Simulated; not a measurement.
Below is the output of a Python script on the program, Python API that makes a single point from a YAML input of ZnSnO3, space group R3c. Write a script that gives it. Use: LDA, PAW, the default cutoff (420 eV here), 1×1×1 k-points, fixed occupations.

```
CELL_PARAMETERS angstrom
2.67545 1.54467 4.74148
-2.67545 1.54467 4.74148
0.00000 -3.08934 4.74148
ATOMIC_POSITIONS crystal
Zn 0.28407 0.28407 0.28407
Zn 0.78407 0.78407 0.78407
Sn 0.00184 0.00184 0.00184
Sn 0.50184 0.50184 0.50184
O 0.89277 0.21281 0.60711
O 0.60711 0.89277 0.21281
O 0.21281 0.60711 0.89277
O 0.10711 0.71281 0.39277
O 0.71281 0.39277 0.10711
O 0.39277 0.10711 0.71281
```

```console
$ python znsno3.py
free energy      -21580.97113 eV
per atom         -2158.09711 eV
SCF iterations   8  (converged: True)
  atom      fx      fy      fz
0   Zn  0.0000  0.0000 -0.4422
1   Zn -0.0000  0.0000 -0.4422
2   Sn  0.0000 -0.0000  0.1416
3   Sn -0.0000 -0.0000  0.1416
4    O  0.2492  0.4428  0.1002
5    O -0.5081 -0.0056  0.1002
6    O  0.2589 -0.4372  0.1002
7    O -0.2589 -0.4372  0.1002
8    O -0.2492  0.4428  0.1002
9    O  0.5081 -0.0056  0.1002
levels less the Fermi level (eV) at the first k-points (first spin channel where there are two)
k = (0.000, 0.000, 0.000)
    -20.601 -20.601 -20.093 -20.093 -19.998 -19.978 -19.978 -19.930 -19.915 -19.915 -18.078 -16.348 -16.319 -16.319 -15.096 -15.096 -8.250 -5.575 -5.575 -5.014 -5.014 -4.875 -4.871 -4.484 -4.484 -4.415 -4.415 -4.243 -4.208 -4.088 -4.088 -3.449 -3.047 -2.910 -2.910 -1.111 -1.111 -0.742 -0.742 -0.476 -0.476 -0.459 -0.000 0.000 0.862 5.279 5.655 7.110 7.894 7.894 8.362 9.241
cutoffs (eV): 420.0 1680.0  FFT grid: [40, 40, 40]
cell volume 117.570 A^3, 6 symmetry operations
```

One script that gives this output:

The script, `znsno3.py`:
```python
import warnings

import dft as az
import pandas as pd

INPUT = """
crystal:
  lattice:
    - [2.675445, 1.544669, 4.741482]
    - [-2.675445, 1.544669, 4.741482]
    - [0.0, -3.089338, 4.741482]
  atoms:
    - { symbol: Zn, position: [0.284072, 0.284072, 0.284072] }
    - { symbol: Zn, position: [0.784072, 0.784072, 0.784072] }
    - { symbol: Sn, position: [0.001844, 0.001844, 0.001844] }
    - { symbol: Sn, position: [0.501844, 0.501844, 0.501844] }
    - { symbol: O, position: [0.892769, 0.212808, 0.607106] }
    - { symbol: O, position: [0.607106, 0.892769, 0.212808] }
    - { symbol: O, position: [0.212808, 0.607106, 0.892769] }
    - { symbol: O, position: [0.107106, 0.712808, 0.392769] }
    - { symbol: O, position: [0.712808, 0.392769, 0.107106] }
    - { symbol: O, position: [0.392769, 0.107106, 0.712808] }
kpoints:
  mp_grid: { grid: [1, 1, 1] }
hamiltonian:
  xc: lda
scf:
  occupations: { method: fixed }
output:
  forces: true
  stress: true
  eigenvalues: true
"""

warnings.simplefilter("ignore", az.DeckWarning)

outcome = az.Session.from_yaml(INPUT).plan().execute()
rep = outcome.report

print(f"free energy      {rep['free_energy_ev']:.5f} eV")
print(f"per atom         {rep['free_energy_ev'] / len(outcome.lattice.sites):.5f} eV")
print(f"SCF iterations   {rep['n_iterations']}  (converged: {rep['converged']})")

table = pd.DataFrame(rep["forces_ev_ang"], columns=["fx", "fy", "fz"])
table.insert(0, "atom", [site["symbol"] for site in rep["lattice"]["sites"]])
print(table.round(4).to_string())

fermi = rep["fermi_energy_ev"]
print("levels less the Fermi level (eV) at the first k-points (first spin channel where there are two)")
for k, levels in list(zip(rep["kpoints_frac"], rep["eigenvalues_ev"]))[:6]:
    print("k = ({:.3f}, {:.3f}, {:.3f})".format(*k))
    print("   ", " ".join(f"{e - fermi:.3f}" for e in levels))

used = rep["setup"]
print("cutoffs (eV):", used["ecut_ev"], used["ecutrho_ev"], " FFT grid:", used["fft_dense"])
print("cell volume {:.3f} A^3, {} symmetry operations".format(used["cell_volume_ang3"], used["n_sym_ops"]))
```

These settings explore the input space; cutoff and mesh may be short of convergence. With fixed filling the reported Fermi level is the top filled level among the k-points of the SCF. The k-point mesh is coarse, and energy and stress weren't tested for convergence. At these settings the cell as given stands under about -14 GPa, so it isn't at this functional's equilibrium volume. The structure comes from a database of computed cells and needn't be a stable or known phase. Levels are Kohn-Sham eigenvalues on this mesh, without spin-orbit coupling. Timing: 1.5 s on 1 thread of Arm Neoverse V1, with other jobs on the host, peak memory 0.4 GiB.
